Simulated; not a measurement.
## Polymorphs of HfFe2

Theory: DFT PBE, scalar-relativistic, plane waves, PAW. Settings: cutoff 420 eV, Γ-centred meshes no coarser than 0.19 Å⁻¹ for metals and 0.3 Å⁻¹ for insulators (2π included), Gaussian smearing.

These are static lattice energies at zero pressure. Only the structures computed here compete, so a lower one can exist. The k mesh leaves about 4 meV/atom of noise in metals. Spin–orbit coupling is left out. Magnetic atoms first started from parallel or listed moments, and other orders weren't tried. The functional can misorder magnetic and non-magnetic phases.

```csv
#,started from,space group,atoms,V (Å³/atom),ΔE (meV/atom),gap on mesh (eV),net m per atom / largest site m (μB)
1,database cell,Fd-3m (No. 227),6,14.2,0,0.00,1.07 / 1.91
2,database cell,P6_3/mmc (No. 194),12,14.2,16,0.00,1.02 / 1.84
```

The lowest structure: Space group Fd-3m (No. 227), cubic, a = 6.991 Å. Hf has 12 Fe at 2.90 Å and 4 Hf at 3.03 Å; around Fe lie 6 Fe at 2.47 Å and 6 Hf at 2.90 Å. Its energy against the elements is -0.34 eV/atom. Energies over the elements count from the lowest elemental structures computed at the same level, with no empirical corrections.

```xyz
6
Lattice="0.0000 3.4955 3.4955 3.4955 0.0000 3.4955 3.4955 3.4955 0.0000" Properties=species:S:1:pos:R:3 pbc="T T T"
Hf    3.4955    3.4955    3.4955
Hf    5.2432    5.2432    5.2432
Fe    0.8739    0.8739    0.8739
Fe    0.8739    2.6216    2.6216
Fe    2.6216    0.8739    2.6216
Fe    2.6216    2.6216    0.8739
```

The second: Space group P6_3/mmc (No. 194), hexagonal, a = 4.948 Å, c = 8.036 Å. Hf has 12 Fe at 2.88–2.90 Å and 4 Hf at 3.02–3.03 Å; around Fe on Wyckoff site h (6 atoms of the primitive cell) lie 6 Fe at 2.45–2.50 Å and 6 Hf at 2.88–2.90 Å; Fe on Wyckoff site a (2 atoms of the primitive cell) has 6 Fe at 2.47 Å and 6 Hf at 2.90 Å.

Run times: 6 of the runs behind this took 12 s to 14 min of wall time each (median 17 s), on 1 to 8 threads of various Arm Neoverse and Intel Xeon processors (where recorded). Launch command of the longest: `dft run input.yaml --threads 4 --pin off --max-ram 10240MiB --backend cpu --events-out ev --progress --plain --runs-dir out`. Some hosts were shared, so the times are rough. The program was a development build.
